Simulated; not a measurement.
## Two structures of Ti₂C under several functionals

Plane-wave DFT with scalar-relativistic PAW potentials (420 eV, r2SCAN 500 eV). Each structure was relaxed within its symmetry at each level.
A. R-3m, 3 atoms in the computed cell, a = 3.084 Å, c = 14.482 Å; sites (symmetry × multiplicity) Ti 3m × 6, C -3m × 3
B. Fd-3m, 12 atoms in the computed cell, a = 8.636 Å; sites (symmetry × multiplicity) Ti .3m × 32, C .-3m × 16
(cells at PBE)

**Question.** Does the choice of functional change which is lower?

**Answer.**
| level | E(B) − E(A) (meV/atom) | V(A) (Å³/atom) | V(B) (Å³/atom) |
| --- | --- | --- | --- |
| PBE | -12.3 | 13.25 | 13.42 |
| PBEsol | -10.7 | 12.84 | 13.02 |
| r2SCAN | -15.2 | 13.18 | 13.35 |

No: at every level B is lower; the difference varies by 5 meV/atom between levels.

Timing: 6 timed runs behind this needed 50 s to 8.5 min of wall time each (median 84 s), on 1 to 2 threads of various AMD EPYC, Arm Neoverse and Intel Xeon processors. Shared hosts; development build.
